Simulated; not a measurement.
# A run on ZrS3 that went wrong

Intended: ZrS3, PBE, plane waves and PAW. The input:

```yaml
crystal:
  lattice:
    - [5.1784842734, 0.0, 0.0]
    - [0.0, 3.65162466, 0.0]
    - [-1.1882176588, 0.0, 9.120816197]
  atoms:
    - { symbol: Zr, position: [0.28475845, 0.75, 0.65178673] }
    - { symbol: Zr, position: [0.71524155, 0.25, 0.34821327] }
    - { symbol: S, position: [0.87426438, 0.75, 0.17590559] }
    - { symbol: S, position: [0.12573562, 0.25, 0.82409441] }
    - { symbol: S, position: [0.23786358, 0.25, 0.44720625] }
    - { symbol: S, position: [0.76213642, 0.75, 0.55279375] }
    - { symbol: S, position: [0.52338434, 0.25, 0.82381262] }
    - { symbol: S, position: [0.47661566, 0.75, 0.17618738] }
basis:
  ecutwfc: 420
kpoints:
  mp_grid: { grid: [6, 8, 4] }
hamiltonian:
  xc: pbe
scf:
  occupations: { method: fermi_dirac, width: 0.58 }
output:
  forces: true
  stress: true
  eigenvalues: true
```

Command:

```bash
dft run input.yaml --threads 2 --pin off --max-ram 5120MiB --backend cpu --events-out ev --progress --plain --runs-dir out
```

Output, shortened (HF is the Harris–Foulkes energy, dr2 the density residual in eV):

```text
band count auto-derived: 47 (N_el = 60.0; filled up to band 30; 38 by the electrons, moments and atoms)
Pseudopotential: Zr, paw, valence charge 12, recommended cutoff 420 eV (normal)
Pseudopotential: S, paw, valence charge 6, recommended cutoff 420 eV (normal)
Crystal: 8 atoms, lattice volume = 172.474 Å³
Basis set: ecut = 420 eV, 3389 PW (Γ), exchange–correlation on 72×50×128 points (8 copies of the dense FFT grid, shifted against one another)
Bands: 47, of which v1, the nominal top of the filled ones, is band 30 counted from 1 (29 counted from 0)
Symmetry: 4 space group operations
Space group: P21/m (ITA 11), of the structure as read, at distance tolerance 5.6e-5 Å
k-points: 70 of 192
Initial density: superposition of atomic densities, corrected by the library's trained network
SCF iter   1: HF=-13790.684909 eV  Δρ=8.28e-3  dr2=2.97e-1
SCF iter   2: HF=-13790.661159 eV  Δρ=4.75e-3  dr2=1.09e-1
SCF iter   3: HF=-13790.643782 eV  Δρ=8.65e-4  dr2=2.96e-3
SCF iter   4: HF=-13790.643393 eV  Δρ=2.10e-4  dr2=9.95e-5
SCF iter   5: HF=-13790.643222 eV  Δρ=5.90e-5  dr2=6.19e-6
SCF iter   6: HF=-13790.643224 eV  Δρ=1.44e-5  dr2=3.37e-7
SCF iter   7: F=-13790.643224 eV  HF=-13790.643224 eV  Δρ=4.40e-6  dr2=2.60e-8
SCF 1 converged in 7 iterations: F = -13790.643224 eV  dr2 = 2.60e-8
SCF converged after 7 iterations
Free energy (F): -13790.643224 eV
E sigma→0 (E₀):  -13789.333809 eV
Entropy (-TS):   -2.618832 eV (-327.354 meV/atom)
Fermi energy:    7.873376 eV
--- Forces (eV/Å), atoms counted from 1 ---
  atom   1  Zr    -0.00003990     0.00000000    -0.22268636
  atom   2  Zr     0.00003990     0.00000000     0.22268636
  atom   3  S      0.65013672     0.00000000    -0.15980017
  atom   4  S     -0.65013672     0.00000000     0.15980017
  atom   5  S      0.00050524     0.00000000    -0.23724532
  atom   6  S     -0.00050524     0.00000000     0.23724532
  atom   7  S      0.64585969     0.00000000     0.13325074
  atom   8  S     -0.64585969     0.00000000    -0.13325074
--- Stress (GPa, compression-positive) ---
        2.566005      -0.000000       0.017035
       -0.000000       1.148776      -0.000000
        0.017035      -0.000000       2.277502
  P = ⅓ Tr σ = 1.9974 GPa (19.974 kbar)
```

**Question.** The run converged, but its numbers aren't those of the intended crystal and state. Why?

**Answer.** The fault is a smearing wider than the gap allows. The width is not small against the gap, so it moves electrons across it. The cure is a narrow smearing or fixed occupations.

The change to the input:

```diff
 scf:
-  occupations: { method: fermi_dirac, width: 0.58 }
+  occupations: { method: gaussian, width: 0.02 }
```

The mended run converges, with a pressure of 0.97 GPa, a largest force of 0.367 eV/Å. The faulty run's energy lay 67.0 meV per atom higher.

The mended run took 27 s on 2 threads of AMD EPYC (Zen 3), on a shared host, peak memory 0.67 GiB.